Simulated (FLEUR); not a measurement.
Crystal: LaSe.

```
CELL_PARAMETERS angstrom
0.00000 3.03000 3.03000
3.03000 0.00000 3.03000
3.03000 3.03000 0.00000
ATOMIC_POSITIONS crystal
La 0.00000 0.00000 0.00000
Se 0.50000 0.50000 0.50000
```

| Item | Value |
| --- | --- |
| Program | FLEUR MaX-R8.1 (later development tree) |
| Task | single point |
| Functional | PBE |
| Potentials or basis | all-electron |
| Basis | FLAPW |
| Kmax | 4.15 1/bohr |
| k mesh | 8 × 8 × 8 |
| Occupations | fermi-dirac, width 0.05 eV |
| Spin | no spin polarisation |
| Gmax | 12.9 1/bohr |
| Muffin-tin radii | La 2.66, Se 2.36 bohr |
| lmax | La 11, Se 10 |
| Local orbitals a species | La 5, Se 4 |
| Max iterations | 60 |
| Mixing factor | 0.05 |
| Mixer | Anderson |
| Mixer history | 15 |
| Density convergence | 1e-05 me/bohr^3 |

On this cell: largest force zero by symmetry; band gap on the k mesh none (metal or under the smearing width).

The same run follows on a disturbed copy (atoms moved at random, drawn with an rms of 0.05 Å):

```
La Se
1.0
     0.00000    3.03000    3.03000
     3.03000    0.00000    3.03000
     3.03000    3.03000    0.00000
La Se
1 1
Cartesian
  -0.0287 -0.0106 0.0302
  3.0391 3.0469 3.0044
```

Q: What does the disturbed cell give?

A: The energy (extrapolated to zero smearing) moves by +8.3 meV/atom; largest force 0.457 eV/Å; band gap on the k mesh none (metal or under the smearing width).

Forces in eV/Å, atoms in the order of the input:
```
La   0.236  0.171 -0.351
Se  -0.236 -0.171  0.351
```

Time and hardware: of two timed runs behind this (PBE single point; inputs of 2 atoms), the shorter took 66 s of wall time and the longer 30 min, on one thread of Arm Neoverse V1. Launch command: `inpgen -f crystal.txt -profile fastHighL; fleur_MPI`. The hosts were shared, so the times are rough.
